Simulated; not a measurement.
Clean, relaxed (110) surface of Ru, space group Fm-3m (No. 225) (top face towards +c; atoms held fixed, by place in the list: 1, 2, 3):

```
CELL_PARAMETERS angstrom
2.66498 0.00000 0.00000
0.00000 3.76885 0.00000
0.00000 0.00000 23.66244
ATOMIC_POSITIONS crystal
Ru 0.50000 0.50000 0.35922
Ru 0.00000 0.00000 0.41553
Ru 0.50000 0.50000 0.47184
Ru 0.00000 0.00000 0.52681
Ru 0.50000 0.50000 0.58641
Ru 0.00000 0.00000 0.63400
```

Theory: DFT PBEsol, scalar-relativistic, plane waves, PAW. Cutoff 420 eV; k points 11×8×1 on the computed 6-atom cell (Γ-centred); Gaussian smearing, width 0.10 eV; no spin polarisation. A dipole correction removes the field between periodic images along c.

E_ads counts from the clean slab and the free adsorbate (spin-polarised where it has unpaired electrons); negative means bound. With the adsorbate the cell is lengthened along c to keep the vacuum.

Q: CO is put on the top face (one adsorbate per 10.0 Å²) at each of these sites and relaxed. Order them from strongest to weakest binding.
A. hollow (over Ru) at (0.50, 0.50)
B. top (Ru) at (0.00, 0.00)
C. bridge (Ru-Ru) at (0.00, 0.50)

A: B (-1.73 eV), C (-1.66 eV), A (-1.50 eV).

Each end is the local minimum or symmetric point that its start leads to. This isn't the usual crystal structure of Ru. The slab is only 6.7 Å thick, so the energies aren't converged with thickness.

For at least one of the starts the bottom face's work function also shifts by over 0.1 eV: the slab is too thin to screen the adsorbate, so the work functions aren't converged with thickness.

Wall-clock times, where recorded: PBEsol cell relaxation, 11 s; PBEsol relaxation (5 runs, 2 to 8 atoms), 42 s to 5.9 min each. They ran on one thread (processor not recorded). The times give a sense of scale, and aren't a controlled comparison. The program was a development build.
